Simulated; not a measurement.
The system is LaP.

```xyz
2
Lattice="0.0000 3.0125 3.0125 3.0125 0.0000 3.0125 3.0125 3.0125 0.0000" Properties=species:S:1:pos:R:3 pbc="T T T"
La    0.0000    0.0000    0.0000
P     3.0125    3.0125    3.0125
```

Base run:

```yaml
Program: an electronic-structure code
Functional: PBE0
Potentials_or_basis: built-in PAW
Cutoff: 420 eV
Density_cutoff: 1680 eV
k_mesh: 5 × 5 × 5
Occupations: fermi-dirac, width 0.05 eV
Spin: no spin polarisation
```

Its results: band gap on the k mesh 0.83 eV, indirect (least direct gap 1.25 eV).

Problem. After a change of settings the same cell gave: band gap on the k mesh 0.16 eV, indirect (least direct gap 0.44 eV). Which change was it?
A. functional from PBE0 to r2SCAN0; cutoff from 420 eV to 500 eV; density cutoff from 1680 eV to 2000 eV
B. functional from PBE0 to r2SCAN; cutoff from 420 eV to 500 eV; density cutoff from 1680 eV to 2000 eV
C. functional from PBE0 to PBEsol; k mesh from 5 × 5 × 5 to 8 × 8 × 8
D. k mesh from 5 × 5 × 5 to 6 × 6 × 6

Solution. B.

PBE0 gives the wider gap, since exact exchange removes part of the self-interaction.

Caveats: the magnetic or orbital state may not be the lowest; spin-orbit coupling is left out, which moves the levels of the heavy elements; odd divisions of the mesh miss points on the zone boundary, where band edges often lie, so the gap on the mesh can be too wide (some runs); the k mesh misses the band edges, so the gap on the mesh is wider than the one along the path (some runs).

Not every run made on this cell is shown here.

Timing: 11 timed runs behind this (inputs of 2 atoms) needed 2 s to 3.5 min of wall time each (median 28 s), on 2 threads of various AMD EPYC, Arm Neoverse and Intel Xeon processors, plus one NVIDIA H100 GPU for 2 of the runs. Of these: PBEsol band structure, 2 s on 2 threads; PBE0 band structure, 66 s on 2 threads. Each time covers all that its run computed. The hosts were shared, and the program was a development build.
